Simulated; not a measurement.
This script for a run that restarts from a saved state of Ru, space group P6_3/mmc with the Python package of the program (0.2.0) holds a mistake.

The script, `restart.py`:
```python
import dft as az


def main() -> None:
    structure = (
        az.Lattice.of((2.7058, 0.0, 0.0), (-1.3529, 2.343292, 0.0), (0.0, 0.0, 4.2819))
        .atom("Ru", (1 / 3, 2 / 3, 0.25))
        .atom("Ru", (2 / 3, 1 / 3, 0.75))
    )

    calc = (
        structure.calculation()
        .functional("PBE")
        .basis(510)
        .kpoints(9, 9, 5)
        .occupations(az.OccupationsMethod.FERMI_DIRAC, width=0.1)
        .scf(extra_bands=-2)
    )
    coarse = calc.kpoints(*(4, 4, 3)).checkpoint(write="ground.run").run().report
    warm = calc.kpoints(*(9, 9, 5)).checkpoint(read="ground.run").run().report
    cold = calc.kpoints(*(9, 9, 5)).run().report
    for label, summary in (("coarse", coarse), ("fine, from the saved density", warm), ("fine, fresh start", cold)):
        print(f"{label:30s} F = {summary['free_energy_ev']:.5f} eV  iterations {summary['n_iterations']}")


if __name__ == "__main__":
    main()
```

```console
$ python restart.py
Traceback (most recent call last):
  File "restart.py", line 27, in <module>
    main()
    ~~~~^^
  File "restart.py", line 19, in main
    coarse = calc.kpoints(*(4, 4, 3)).checkpoint(write="ground.run").run().report
             ~~~~~~~~~~~~~~~~~~~~~~~~~~~~~~~~~~~~~~~~~~~~~~~~~~~~~~~~~~~^^
  ...
dft.RefusalError: YAML parse error: error: line 17 column 18: invalid u64
  --> <input>:17:18
   |
15 |   xc: pbe
16 | scf:
17 |   n_extra_bands: -2
   |                  ^ invalid u64
18 |   occupations:
19 |     method: fermi_dirac
   |
$ echo $?
1
```
(Library frames cut from the traceback.)

Why does it end like this?

The fault: a negative count of extra bands. Mended:

```diff
--- before
+++ after
@@ -14,5 +14,3 @@
         .basis(510)
-        .kpoints(9, 9, 5)
         .occupations(az.OccupationsMethod.FERMI_DIRAC, width=0.1)
-        .scf(extra_bands=-2)
     )
```

With that change:

Output of `python restart.py`:
```text
coarse                         F = -11757.48633 eV  iterations 6
fine, from the saved density   F = -11757.42625 eV  iterations 6
fine, fresh start              F = -11757.42625 eV  iterations 6
```

Caveats:
- Total energies depend on the potentials; only differences at equal settings carry meaning. A total without «per atom» is that of the cell as typed.
- Spin is left out of this run.
- The mesh is modest for a metal, so energies can be off by several to tens of meV an atom and pressures by half a GPa or more; differences at equal mesh fare better.
- Run time: 3.2 s on 1 thread of Arm Neoverse V1, with other jobs on the host, peak memory 0.34 GiB.
